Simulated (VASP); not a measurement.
Write the native input for VASP 6.6.1 that does the following.

* Task: relaxation of cell and atoms
* Functional: PBE
* Potentials or basis: VASP PAW PBE potentials, release 64 (Mg, Al, B)
* Cutoff: 600 eV
* k mesh: 15 × 15 × 6
* Occupations: gaussian, width 0.1 eV
* Spin: no spin polarisation
* Dipole correction: no
* Further INCAR settings: ALGO = Fast; EDIFF = 1e-06; IBRION = 2; EDIFFG = -0.01; NSW = 100; ISIF = 3

The structure of MgAlB4 lies in POSCAR:

```
MgAlB4
1.0
    3.0273220500      0.0000000000      0.0000000000
   -1.5136610300      2.6217379600      0.0000000000
    0.0000000000      0.0000000000      6.7219419500
Mg Al B
1 1 4
Direct
    0.0000000000      0.0000000000      0.5000000000
    0.0000000000      0.0000000000      0.0000000000
    0.6666666900      0.3333333400      0.2336920100
    0.3333333400      0.6666666900      0.7663080100
    0.3333333400      0.6666666900      0.2336920100
    0.6666666900      0.3333333400      0.7663080100
```

The cell comes from a database or a generator and needn't be the stable form of this composition.

The input as run:

INCAR

```
SYSTEM = MgAlB4
  ALGO = Fast
  EDIFF = 1E-6
  EDIFFG = -0.01
  ENCUT = 600
  GGA = PE
  IBRION = 2
  ISIF = 3
  ISMEAR = 0
  LASPH = .TRUE.
  LCHARG = .FALSE.
  LREAL = .FALSE.
  LWAVE = .FALSE.
  NELM = 100
  NSW = 100
  PREC = Accurate
  SIGMA = 0.1
```

KPOINTS

```
k-points
0
G
  15 15 6
  0 0 0
```

Potentials or basis: VASP PAW PBE potentials, release 64 (Mg, Al, B).

The run is started by

```bash
$ cat potpaw_PBE.64/Mg/POTCAR potpaw_PBE.64/Al/POTCAR potpaw_PBE.64/B/POTCAR > POTCAR
$ mpirun -np 1 vasp_std > vasp.out
```

It gave:

| Item | Value |
| --- | --- |
| Relaxed volume | 8.99 Å³/atom |
| Relaxed cell | a = 3.040 Å, b = 3.040 Å, c = 6.743 Å, α = 90.00°, β = 90.00°, γ = 120.00° |
| Space group after relaxing (to 0.05 Å) | P6/mmm (No. 191) |
| Energy gained by relaxing | 0.7 meV/atom |
| Ionic steps | 5 |
| Pressure after relaxing | 0.0 GPa |
| Largest force after relaxing | 0.007 eV/Å |
| Band gap on the k mesh | none (metal or under the smearing width) |

Wall time 2.3 min on 1 thread of Intel(R) Xeon(R) Platinum 8488C (Sapphire Rapids) (shared host), peak memory 0.26 GiB.
